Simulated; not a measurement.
Crystal: Co.

```
Co
1.0
     2.48736    0.00000    0.00000
    -1.24368    2.15412    0.00000
     0.00000    0.00000    4.06329
Co
2
Cartesian
  0.0000 1.4361 3.0074
  1.2437 0.7180 1.0559
```

This isn't the form of Co at room conditions, which is hcp.

Base run:

| Quantity | Value |
| --- | --- |
| Program | unnamed code |
| Functional | PBEsol |
| Potentials or basis | all-electron LAPW, scalar-relativistic |
| Cutoff | 328 eV |
| Density cutoff | 1313 eV |
| Basis error allowed | 0.001 eV/atom |
| k mesh | 12 × 12 × 7 |
| Occupations | fermi-dirac, width 0.05 eV |
| Spin | collinear spin, ferromagnetic start |
| Starting moments | [2.0, 2.0] μB |

Its results: pressure -9.4 GPa; net moment 3.26 μB per cell; site moments Co +1.69 μB; largest force 0.439 eV/Å.

Question: The run is repeated on the same cell with these changes: functional from PBEsol to r2SCAN. What comes out?

Answer: Pressure -3.2 GPa; net moment 3.59 μB per cell; site moments Co +1.90 μB; largest force 0.169 eV/Å.

Not every run made on this cell is shown here.

Wall time of the runs with 2 atoms in the input: PBEsol band structure, 29 s; r2SCAN band structure, 55 s. They ran on 2 threads of Arm Neoverse V2. This isn't a like-for-like benchmark. The hosts were shared with other jobs. The program was a development build.
